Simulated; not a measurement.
## TiMo: what symmetry allows forces and stress to be

```
Ti Mo
1.0
     1.59357   -2.36042    0.00000
     1.59357    2.36042    0.00000
     0.00000    0.00000    4.25072
Ti Mo
1 1
Direct
  0.50000 0.50000 0.50000
  0.04706 0.04706 0.00000
```

All numbers below come from DFT PBE, scalar-relativistic, plane waves, PAW.

Cutoff 420 eV; k points 14×14×10 on the computed 2-atom cell (Γ-centred); Gaussian smearing, width 0.10 eV; no spin polarisation.

This distorted cell has space group Amm2, with 4 operations.

**Question.** Without a calculation: in which directions can each atom feel a force?

**Answer.** A force must be left unchanged by every operation that keeps its atom in place, so it lies in the space that those operations leave fixed. Atoms that the group maps onto each other feel forces of one size.
```
atom site symmetry operations at the site equivalent to atom allowed force (Cartesian)
 Ti1            mm2                       4                   1   along (1.00, 0.00, 0.00)
 Mo2            mm2                       4                   2   along (1.00, 0.00, 0.00)
```

That leaves 2 independent force components of 6, tied by 1 condition that the forces sum to zero, so 1 remains. A relaxation in this cell that keeps the symmetry moves the atoms in these directions alone.

**Question.** And the stress tensor?

**Answer.** It must be invariant under the point group, which leaves 3 independent components: yz, xz, xy vanish.

**Question.** Do the computed values obey this?

**Answer.** Yes. Forces (eV/Å):
```
Ti1  0.868  0.000  0.000
Mo2 -0.868  0.000  0.000
```

Stress (GPa, compression positive, xx yy zz yz xz xy): -0.95 -1.22 2.50 0.00 0.00 0.00. The program imposes the same operations on density, forces and stress, so this confirms the analysis and is no independent test of the calculation.

The PBE single point behind this (2 atoms in its input) took 9.2 s of wall time on one thread (processor not recorded). Command: `dft run input.yaml --threads 1 --pin off --max-ram 1331MiB --backend cpu --events-out ev --progress --plain --runs-dir out`. The program was a development build.
